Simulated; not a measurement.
# Hf on a Ga site in Ga2O3, calculated

Computed with a plane-wave PAW code (scalar-relativistic, PAW set soft_2): PBEsol, collinear spin where a state has unpaired electrons to hold, 420 eV cutoff, k-mesh 2×2×2 shifted by half a step.

The relaxed host crystal (Kohn–Sham gap 2.22 eV over the whole zone):

```
CELL_PARAMETERS angstrom
6.13871 -1.52366 0.00364
6.13871 1.52366 0.00364
-1.38044 0.00000 5.64415
ATOMIC_POSITIONS crystal
Ga 0.34127 0.34127 0.68542
Ga 0.65873 0.65873 0.31458
Ga 0.90948 0.90948 0.20461
Ga 0.09052 0.09052 0.79539
O 0.50377 0.50377 0.74407
O 0.49623 0.49623 0.25593
O 0.82678 0.82678 0.43723
O 0.17322 0.17322 0.56277
O 0.16527 0.16527 0.10959
O 0.83473 0.83473 0.89041
```

Supercell of 40 atoms, rows of the matrix [[1,0,1],[-1,2,0],[-2,2,1]] times the cell vectors; Hf on a Ga site at (0.341, 0.341, 0.685) in fractions of the cell above. Atoms are relaxed at the host's cell; charged cells sit in a uniform background.

The defect was relaxed in the charges +1, 0. Distances from the Hf atom (Å), by shell of the perfect crystal:

| shell | perfect crystal | state A | state B |
| --- | --- | --- | --- |
| 3 O | 1.95 | 2.01 (2.01 to 2.02) | 2.02 |
| 3 O | 2.06 (2.02 to 2.08) | 2.14 (2.11 to 2.15) | 2.14 (2.12 to 2.16) |
| 2 Ga | 3.05 | 3.11 | 3.11 |
| 2 Ga | 3.11 | 3.21 | 3.21 |

| state | moment of the cell (μB) | moment on Hf (μB) | gap of the cell on the mesh (eV) | carriers |
| --- | --- | --- | --- | --- |
| A | 0.00 | 0.00 | 0.00 | in a band of the host or near its edge |
| B | 0.00 | 0.00 | 3.36 | none in the bands |

On this mesh the host's own supercell has a gap of 3.17 eV.

Q: Which state has which charge?

A: A has charge 0; B has charge +1.

At charge 0 a carrier lies in a band of the host or at its edge (levels aligned by the semicore states), so it isn't shown to be bound to the defect (semilocal functionals spread carriers too far and can miss a bound one), and no level is taken from that state.

No formation energy is given, since the neutral cell holds a carrier in a band.

Caveats: at charge 0: bands were filled unevenly over the k points at some point of the run, net starting moment lost, the odd electron ends without a moment, so a state with one unpaired electron may lie lower; semilocal functionals make gaps too small, which shifts levels too; small supercell, so energies and levels can be off by tenths of an eV; only one start was made, so other minima are possible.

Time and hardware: 6 of the runs behind this needed 6.2 s to 3.6 min of wall time each (median 23 s), on 8 threads of Arm Neoverse V2. Among them: PBEsol single point (40 atoms), 6.2 s; PBEsol cell relaxation (10 atoms), 14 s; PBEsol relaxation (2 runs, 40 atoms), 32 s to 2 min each; PBEsol phonon run, 3.6 min. Launch command: `dft run input.yaml --threads 8 --pin off --max-ram 16384MiB --backend cpu --events-out ev --progress --plain --runs-dir out`. Each time covers all that its run computed. The machines were shared with other jobs. The program was a development build.
